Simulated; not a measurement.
# P-6m2: 3 crystals compared

All 3 crystals share space group P-6m2 (No. 187) and the same kinds of sites, 2 atoms in the primitive cell. They are database entries and needn't be the stable phases. The set is a selection: crystals with an unstable lattice, a very soft shear in a metal or doubtful stress slopes were left out. Cells are relaxed by PAW under the functional.

Quantity: elastic moduli (Hill averages, relaxed ions; θ_D from sound speeds over directions). Level: r²SCAN, PAW on the program's default frozen-core files (fitted under PBE), scalar-relativistic.

| crystal | cell (conventional) | k mesh | smearing (eV) |
| --- | --- | --- | --- |
| IrOs | a = 2.736, c = 4.353 Å | 20×20×12 | 0.10 |
| MoP | a = 3.236, c = 3.181 Å | 18×18×16 | 0.08 |
| WC | a = 2.913, c = 2.835 Å | 18×18×16 | 0.10 |

**Question.** Rank them by ν, lowest first.
A. WC
B. IrOs
C. MoP

**Answer.** A (0.204), C (0.238), B (0.280).

All values:

```
crystal  B (GPa)  G (GPa)  C11 (GPa)  C33 (GPa)  C44 (GPa)      ν  θ_D (K)
   IrOs      402      208        716        774        161  0.280      416
    MoP      229      145        363        511        176  0.238      602
     WC      403      297        736        996        315  0.204      655
```

Limits of these numbers: frozen-core PAW files fitted under PBE, their cores solved anew for the functional of the run; responses of metals move with mesh and smearing; no spin-orbit coupling on heavy atoms (IrOs, WC); elastic stability says nothing of phonons or of other phases.

Run times: 3 timed runs behind this (r2SCAN elastic-constant; inputs of 2 atoms) needed 14 to 24 min of wall time each, on one thread of Arm Neoverse V1 or Arm Neoverse V2. Launch command: `dft run input.yaml --threads 1 --pin off --max-ram 2560MiB --backend cpu --events-out ev --progress --plain --runs-dir out`. The hosts were shared, and the program was a development build.
